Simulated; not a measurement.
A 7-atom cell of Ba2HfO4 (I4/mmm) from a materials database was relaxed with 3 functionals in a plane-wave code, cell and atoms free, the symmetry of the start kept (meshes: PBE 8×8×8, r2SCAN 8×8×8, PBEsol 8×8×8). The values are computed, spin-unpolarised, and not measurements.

The PBE result:
```
CELL_PARAMETERS angstrom
-2.09909 2.09909 6.76145
2.09909 -2.09909 6.76145
2.09909 2.09909 -6.76145
ATOMIC_POSITIONS crystal
Ba 0.35238 0.35238 0.00000
Ba 0.64762 0.64762 0.00000
Hf 0.00000 0.00000 0.00000
O 0.50000 0.00000 0.50000
O 0.00000 0.50000 0.50000
O 0.15674 0.15674 0.00000
O 0.84326 0.84326 0.00000
```

Space group I4/mmm (No. 139), tetragonal; conventional cell a = 4.198 Å, c = 13.523 Å, 17.02 Å³ an atom. Ba is surrounded by 9 O at 2.65–2.97 Å; Hf is surrounded by 6 O at 2.10–2.12 Å; O is surrounded by 2 Hf at 2.10 Å and 4 Ba at 2.90 Å; O is surrounded by 1 Hf at 2.12 Å and 5 Ba at 2.65–2.97 Å.

**Question.** Order the functionals by the relaxed volume, smallest first.
A. PBEsol
B. PBE
C. r2SCAN

**Answer.** A (16.38 Å³/atom), C (16.72 Å³/atom), B (17.02 Å³/atom).

**Question.** How does the cell change with PBEsol?

**Answer.** a = 4.147 Å, c = 13.334 Å; the volume differs by -3.8 % from PBE's. Ba is surrounded by 9 O at 2.60–2.94 Å; Hf is surrounded by 6 O at 2.07–2.10 Å; O is surrounded by 2 Hf at 2.07 Å and 4 Ba at 2.86 Å (further sites aren't listed).

**Question.** How does the cell change with r2SCAN?

**Answer.** a = 4.167 Å, c = 13.481 Å; the volume differs by -1.8 % from PBE's. Ba has 9 O at 2.65–2.95 Å; Hf has 6 O at 2.08–2.10 Å; O has 2 Hf at 2.08 Å and 4 Ba at 2.88 Å (further sites aren't listed).

**Question.** Held at the r2SCAN cell, what mean stress does PBE find, and does its sign point to its own minimum?

**Answer.** Yes. PBE +2.47 GPa, and its relaxed volume is +1.8 % from r2SCAN's. Compression counts positive, so a positive stress asks for a larger cell.

Wall times with 7 atoms in the input: PBE band structure, 8.5 s; PBE relaxation, 45 s; PBEsol relaxation, 47 s; r2SCAN relaxation, 70 s. They ran on 4 threads of Arm Neoverse V2. Launch command: `dft run input.yaml --threads 4 --pin off --max-ram 6451MiB --backend cpu --events-out ev --progress --plain --runs-dir out`. Each time covers all that its run computed. The hosts were shared, so the times are rough. The program was a development build.
